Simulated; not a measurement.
# ZrSe2 (P-3m1): settings compared, part 2 of 2

The steps go on from the part before.

## 3. Single point, exchange-only PBE, 24.24 Å³/atom (volume scaled by 0.94)

Input file input.yaml:

```yaml
crystal:
  lattice:
    - [3.7204680409, 0.0, 0.0]
    - [-1.8602340205, 3.2220198374, 0.0]
    - [0.0, 0.0, 6.0655971852]
  atoms:
    - { symbol: Zr, position: [0.0, 0.0, 0.0] }
    - { symbol: Se, position: [0.6666666667, 0.3333333333, 0.75] }
    - { symbol: Se, position: [0.3333333333, 0.6666666667, 0.25] }
hamiltonian:
  xc: { exchange: pbe, correlation: none }
  pseudopotentials: { kind: paw }
kpoints:
  mp_grid: { grid: [8, 8, 5] }
scf:
  occupations: { method: fermi_dirac, width: 0.05 }
output:
  forces: true
  stress: true
  eigenvalues: true
  write_density: true
  write_potential: true
  elf: true
  volumetric_format: npy
```

Potentials or basis: built-in PAW.

Command:

```sh
$ dft run input.yaml --threads 2 --pin off --max-ram 5120MiB --backend cpu --events-out ev --progress --plain --runs-dir out
```

Output:

```text
Warning: RAYON_NUM_THREADS=2 ignored (pool sized by the plan → 2); use --threads N
Engine: dft, x86_64-unknown-linux-gnu
Pseudopotentials: kind: paw
Pseudopotential: Zr, paw, valence charge 12, recommended cutoff 420 eV (normal), Zr.paw
Pseudopotential: Se, paw, valence charge 16, recommended cutoff 420 eV (normal), Se.paw
Functional definition: unnamed
  exchange = pbe_x
  correlation = 0
Crystal: 3 atoms, lattice volume = 72.711 Å³
Basis set: ecut = 420 eV, 1389 PW (Γ), exchange–correlation on 50×50×90 points (8 copies of the dense FFT grid, shifted against one another)
[... 51 lines left out ...]
  atom   3  Se    -0.00000000    -0.00000000     1.73937216
  max |Σ_I F_I| component: 9.25e-18 eV/Å
--- Stress (GPa, compression-positive) ---
       19.199083       0.000000       0.000000
        0.000000      19.199083       0.000000
        0.000000       0.000000      18.322552
  P = ⅓ Tr σ = 18.9069 GPa (189.069 kbar)
--- Band table (eV; the first three rows and the last of 40) ---
  k-point 0: bands = ["-38.2419", "-35.5325", "-35.5325", "-35.5324", "-35.5324", "-35.5250", "-35.5247", "-35.5230", "-35.5230", "-35.5228", "-35.5228", "-16.3466", "-16.2173", "-16.2173", "-2.4168", "-0.9969", "6.1575", "8.1689", "8.1689", "11.0456", "11.0456", "11.0761", "12.1636", "12.1636", "12.7432", "15.6482", "15.6482"]
  k-point 1: bands = ["-38.2419", "-35.5326", "-35.5326", "-35.5322", "-35.5322", "-35.5250", "-35.5248", "-35.5231", "-35.5231", "-35.5227", "-35.5227", "-16.3468", "-16.2173", "-16.2173", "-2.3365", "-1.1259", "6.4658", "8.1860", "8.1860", "10.3048", "10.9797", "10.9797", "12.1531", "12.1531", "13.0382", "15.7997", "15.7997"]
  k-point 2: bands = ["-38.2419", "-35.5327", "-35.5327", "-35.5321", "-35.5321", "-35.5250", "-35.5249", "-35.5231", "-35.5231", "-35.5227", "-35.5227", "-16.3471", "-16.2173", "-16.2173", "-2.1597", "-1.3783", "7.1941", "8.2148", "8.2148", "9.1190", "10.8768", "10.8768", "12.1353", "12.1353", "13.2413", "16.0604", "16.0604"]
  k-point 39: bands = ["-38.2275", "-35.5326", "-35.5324", "-35.5323", "-35.5275", "-35.5244", "-35.5244", "-35.5227", "-35.5226", "-35.5225", "-35.5223", "-16.4103", "-16.3441", "-16.2798", "-1.2079", "-1.0166", "6.8727", "7.2242", "7.9564", "8.5385", "8.8566", "9.2658", "12.6698", "13.5202", "13.6304", "15.6903", "16.6127"]
```

rho_z.tsv:

```text
# z_ang	rho[e/angstrom^3]
# format = dft-planar-average/11
# lattice	3.720468041	0.000000000	0.000000000
# lattice	-1.860234020	3.222019837	0.000000000
# lattice	0.000000000	0.000000000	6.065597185
# sites	3
# site	40	0.000000000	0.000000000	0.000000000
# site	34	1.860234020	1.074006612	4.549197889
# site	34	-0.000000000	2.148013225	1.516399296
0.000000	7.388698e-1
0.134791	7.322888e-1
0.269582	7.020865e-1
0.404373	6.345502e-1
0.539164	5.418925e-1
0.673955	4.574445e-1
[... 37 lines left out ...]
5.796015	7.020865e-1
5.930806	7.322888e-1
```

It took 2.2 s on 2 threads of Intel Xeon at 2.60GHz (Ice Lake), shared host; peak memory 0.46 GiB.

Results:

* Free energy: -14979.0827 eV
* Pressure: 18.9 GPa
* Largest force: 1.739 eV/Å
* Band gap on the k mesh: 0.42 eV, indirect (least direct gap 1.09 eV)

Caveat: odd divisions of the mesh miss points on the zone boundary, where band edges often lie, so the gap on the mesh can be too wide; the PAW data sets come from PBE, with cores solved anew for the run's functional, which leaves a small shift of forces and pressure; forces of over 1 eV/Å show positions far from the minimum, so gaps and moduli don't describe the material at rest.

## 4. Single point, exchange-only PBE, 24.75 Å³/atom (volume scaled by 0.96)

input.yaml: that of step 3 with these lines changed.

```diff
@@ -2,5 +2,5 @@
   lattice:
-    - [3.7204680409, 0.0, 0.0]
-    - [-1.8602340205, 3.2220198374, 0.0]
-    - [0.0, 0.0, 6.0655971852]
+    - [3.7466693833, 0.0, 0.0]
+    - [-1.8733346917, 3.2447108656, 0.0]
+    - [0.0, 0.0, 6.1083140657]
   atoms:
```

Command:

```sh
$ dft run input.yaml --threads 2 --pin off --max-ram 5120MiB --backend cpu --events-out ev --progress --plain --runs-dir out
```

Run time: 2.2 s. Hardware: 2 threads of Intel Xeon at 2.60GHz (Ice Lake), shared host; peak memory 0.47 GiB.

The run converged. Its results:

```
Free energy            : -14979.2527 eV
Pressure               : 16.4 GPa
Largest force          : 1.466 eV/Å
Band gap on the k mesh : 0.44 eV, indirect (least direct gap 1.09 eV)
```

Caveat: odd divisions of the mesh miss points on the zone boundary, where band edges often lie, so the gap on the mesh can be too wide; the PAW data sets come from PBE, with cores solved anew for the run's functional, which leaves a small shift of forces and pressure; forces of over 1 eV/Å show positions far from the minimum, so gaps and moduli don't describe the material at rest.

## 5. Single point, exchange-only PBE, 25.27 Å³/atom (volume scaled by 0.98)

input.yaml: that of step 4 with these lines changed.

```diff
@@ -2,5 +2,5 @@
   lattice:
-    - [3.7466693833, 0.0, 0.0]
-    - [-1.8733346917, 3.2447108656, 0.0]
-    - [0.0, 0.0, 6.1083140657]
+    - [3.7725092991, 0.0, 0.0]
+    - [-1.8862546495, 3.267088889, 0.0]
+    - [0.0, 0.0, 6.1504417008]
   atoms:
```

Command:

```sh
$ dft run input.yaml --threads 2 --pin off --max-ram 5120MiB --backend cpu --events-out ev --progress --plain --runs-dir out
```

Run time: 2.2 s. Hardware: 2 threads of Intel Xeon at 2.60GHz (Ice Lake), shared host; peak memory 0.46 GiB.

Results (log left out):

```yaml
Free_energy: -14979.3992 eV
Pressure: 14.0 GPa
Largest_force: 1.212 eV/Å
Band_gap_on_the_k_mesh: 0.47 eV, indirect (least direct gap 1.09 eV)
```

Caveat: odd divisions of the mesh miss points on the zone boundary, where band edges often lie, so the gap on the mesh can be too wide; the PAW data sets come from PBE, with cores solved anew for the run's functional, which leaves a small shift of forces and pressure; forces of over 1 eV/Å show positions far from the minimum, so gaps and moduli don't describe the material at rest.

## 6. Single point, exchange-only PBE, 25.78 Å³/atom

input.yaml: that of step 5 with these lines changed.

```diff
@@ -2,5 +2,5 @@
   lattice:
-    - [3.7725092991, 0.0, 0.0]
-    - [-1.8862546495, 3.267088889, 0.0]
-    - [0.0, 0.0, 6.1504417008]
+    - [3.798, 0.0, 0.0]
+    - [-1.899, 3.2891644836, 0.0]
+    - [0.0, 0.0, 6.192]
   atoms:
```

Potentials or basis: built-in PAW.

Command:

```sh
$ dft run input.yaml --threads 2 --pin off --max-ram 5120MiB --backend cpu --events-out ev --progress --plain --runs-dir out
```

Run time: 2.3 s. Hardware: 2 threads of Intel Xeon at 2.60GHz (Ice Lake), shared host; peak memory 0.46 GiB.

The run converged. Its results:

```yaml
Free_energy: -14979.5242 eV
Pressure: 11.9 GPa
Largest_force: 0.975 eV/Å
Band_gap_on_the_k_mesh: 0.49 eV, indirect (least direct gap 1.09 eV)
```

Caveat: odd divisions of the mesh miss points on the zone boundary, where band edges often lie, so the gap on the mesh can be too wide; the PAW data sets come from PBE, with cores solved anew for the run's functional, which leaves a small shift of forces and pressure.

## 7. Single point, exchange-only PBE, 26.30 Å³/atom (volume scaled by 1.02)

input.yaml: that of step 6 with these lines changed.

```diff
@@ -2,5 +2,5 @@
   lattice:
-    - [3.798, 0.0, 0.0]
-    - [-1.899, 3.2891644836, 0.0]
-    - [0.0, 0.0, 6.192]
+    - [3.8231530509, 0.0, 0.0]
+    - [-1.9115765255, 3.3109476647, 0.0]
+    - [0.0, 0.0, 6.2330078176]
   atoms:
@@ -20,5 +20 @@
   eigenvalues: true
-  write_density: true
-  write_potential: true
-  elf: true
-  volumetric_format: npy
```

Command:

```sh
$ dft run input.yaml --threads 2 --pin off --max-ram 5120MiB --backend cpu --events-out ev --progress --plain --runs-dir out
```

Run time: 1.8 s. Hardware: 2 threads of Intel Xeon at 2.60GHz (Ice Lake), shared host; peak memory 0.46 GiB.

The run converged. Its results:

| Property | Result |
| --- | --- |
| Free energy | -14979.6296 eV |
| Pressure | 10.0 GPa |
| Largest force | 0.755 eV/Å |
| Band gap on the k mesh | 0.50 eV, indirect (least direct gap 1.09 eV) |

Caveat: odd divisions of the mesh miss points on the zone boundary, where band edges often lie, so the gap on the mesh can be too wide; the PAW data sets come from PBE, with cores solved anew for the run's functional, which leaves a small shift of forces and pressure.

## 8. Single point, exchange-only PBE, 26.82 Å³/atom (volume scaled by 1.04)

input.yaml: that of step 7 with these lines changed.

```diff
@@ -2,5 +2,5 @@
   lattice:
-    - [3.8231530509, 0.0, 0.0]
-    - [-1.9115765255, 3.3109476647, 0.0]
-    - [0.0, 0.0, 6.2330078176]
+    - [3.8479794157, 0.0, 0.0]
+    - [-1.9239897079, 3.3324479273, 0.0]
+    - [0.0, 0.0, 6.2734830285]
   atoms:
```

Command:

```sh
$ dft run input.yaml --threads 2 --pin off --max-ram 5120MiB --backend cpu --events-out ev --progress --plain --runs-dir out
```

Run time: 1.8 s. Hardware: 2 threads of Intel Xeon at 2.60GHz (Ice Lake), shared host; peak memory 0.47 GiB.

It converged, with:

| Item | Value |
| --- | --- |
| Free energy | -14979.7171 eV |
| Pressure | 8.2 GPa |
| Largest force | 0.549 eV/Å |
| Band gap on the k mesh | 0.52 eV, indirect (least direct gap 1.09 eV) |

Caveat: odd divisions of the mesh miss points on the zone boundary, where band edges often lie, so the gap on the mesh can be too wide; the PAW data sets come from PBE, with cores solved anew for the run's functional, which leaves a small shift of forces and pressure.

## 9. Single point, exchange-only PBE, 27.33 Å³/atom (volume scaled by 1.06)

input.yaml: that of step 8 with these lines changed.

```diff
@@ -2,5 +2,5 @@
   lattice:
-    - [3.8479794157, 0.0, 0.0]
-    - [-1.9239897079, 3.3324479273, 0.0]
-    - [0.0, 0.0, 6.2734830285]
+    - [3.8724894996, 0.0, 0.0]
+    - [-1.9362447498, 3.3536742825, 0.0]
+    - [0.0, 0.0, 6.3134425964]
   atoms:
```

Potentials or basis: built-in PAW.

Command:

```sh
$ dft run input.yaml --threads 2 --pin off --max-ram 5120MiB --backend cpu --events-out ev --progress --plain --runs-dir out
```

It took 1.8 s on 2 threads of Intel Xeon at 2.60GHz (Ice Lake), shared host; peak memory 0.46 GiB.

It converged, with:

- Free energy: -14979.7883 eV
- Pressure: 6.6 GPa
- Largest force: 0.357 eV/Å
- Band gap on the k mesh: 0.54 eV, indirect (least direct gap 1.09 eV)

Caveat: odd divisions of the mesh miss points on the zone boundary, where band edges often lie, so the gap on the mesh can be too wide; the PAW data sets come from PBE, with cores solved anew for the run's functional, which leaves a small shift of forces and pressure.

## 10. Equation of state, exchange-only PBE

No new run: the results of the series are fitted here.

Results:

```
Equilibrium volume : outside the volumes run
```

Energy against volume, from the lowest point:
```csv
volume (Å³/atom),energy (meV/atom)
24.237,235.22
24.753,178.54
25.268,129.72
25.784,88.05
26.300,52.92
26.815,23.74
27.331,0.00
```

Caveat: the potentials were made for another functional, which shifts forces and pressure.

## 11. How close it comes

Step 2. Measured gap of ZrSe2: 1.2 eV (indirect; quoted in “Stress-Tuned Optical Transitions in Layered 1T-MX2 (M= Hf, Zr, Sn; X= S, Se) Crystals”, 2022, arxiv:2210.12074). This calculation gives 2.08 eV (+0.88 eV). Spin-orbit coupling on Se, Zr is left out. The value is that of r2SCAN+U, without temperature or zero-point motion.
